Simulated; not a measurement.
Polymorphs of Be2C

The calculation used an electronic-structure code, DFT PBE, scalar-relativistic, plane waves, PAW. All cells share a 420 eV cutoff and Γ-centred k meshes spaced at most 0.3 Å⁻¹ (0.19 for metals, 2π included).

Temperature and zero-point effects are left out. The comparison covers the computed candidates alone. For metals, differences of a few meV/atom aren't resolved. No run is spin-polarised.

| # | started from | space group | atoms | V (Å³/atom) | ΔE (meV/atom) | gap on mesh (eV) | rattle test |
| --- | --- | --- | --- | --- | --- | --- | --- |
| 1 | database cell | Fm-3m (No. 225) | 3 | 6.8 | 0 | 1.17 | returns |
| 2 | ThSi2 type, changed | I4_1/amd (No. 141) | 6 | 7.9 | 1218 | 0.00 | - |
| 3 | sites of a reported Ti2Pd cell | I4/mmm (No. 139) | 3 | 7.7 | 1245 | 0.00 | - |

The lowest structure: Space group Fm-3m (No. 225), cubic, a = 4.328 Å. Be has 4 C at 1.87 Å and 6 Be at 2.16 Å; C is coordinated by 8 Be at 1.87 Å. Its energy against the elements is -0.233 eV/atom. The zero of energy is the lowest elemental structures computed at the same level; no fitted shifts are applied.

Space group Fm-3m (No. 225). a = 4.328 Å, b = 4.328 Å, c = 4.328 Å, α = 90.00°, β = 90.00°, γ = 90.00°
| atom | site | symmetry | x | y | z |
| --- | --- | --- | --- | --- | --- |
| Be | 8c | -43m | 0.2500 | 0.7500 | 0.7500 |
| C | 4a | m-3m | 0.0000 | 0.0000 | 0.0000 |

The second: Space group I4_1/amd (No. 141), tetragonal, a = 2.325 Å, c = 17.442 Å. Around Be lie 4 C at 1.99 Å and 7 Be at 2.23–2.43 Å; C has 8 Be at 1.99 Å and 4 C at 2.33 Å.

Timing: 11 of the runs behind this (inputs of 2 to 6 atoms) needed 1.4 s to 5.4 min of wall time each (median 7 s), on 1 to 4 threads of Arm Neoverse V1 or Intel Xeon Platinum 8259CL (Skylake/Cascade Lake), where recorded. Launch command of the longest: `dft run input.yaml --threads 1 --pin off --max-ram 2560MiB --backend cpu --events-out ev --progress --plain --runs-dir out`. Some hosts were shared, so the times are rough. The program was a development build.
